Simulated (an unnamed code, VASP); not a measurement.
One calculation of SiRu, two programs

```xyz
2
Lattice="2.9360 0.0000 0.0000 0.0000 2.9360 0.0000 0.0000 0.0000 2.9360" Properties=species:S:1:pos:R:3 pbc="T T T"
Si    1.4680    1.4680    1.4680
Ru    0.0000    0.0000    0.0000
```

Alike in both runs: task relaxation of cell and atoms; functional PBE; k mesh 14 × 14 × 14; occupations fermi-dirac, width 0.15 eV; no spin polarisation.

|  | VASP | unnamed code |
| --- | --- | --- |
| version | VASP 6.6.1 | unnamed code |
| potentials or method | VASP PAW PBE potentials, release 64 (Si, Ru_pv) | scalar-relativistic, plane waves, PAW |
| plane-wave cutoff (eV) | 600 | 420 |
| valence electrons in the cell | 18 | 20 |

The unnamed code gave:

* gap on the k mesh at the Fermi level, each at its own relaxed structure (eV): none
* relaxed volume (Å³/atom): 12.67
* relaxed cell length with the largest relative difference (Å): 2.937

Question: Which values does VASP return?

Answer: gap on the k mesh at the Fermi level, each at its own relaxed structure (eV): none; relaxed volume (Å³/atom): 12.66; relaxed cell length with the largest relative difference (Å): 2.937.

A gap of «none» marks a metal or a gap that the smearing closes. The two sets of potentials don't hold the same shells in valence.
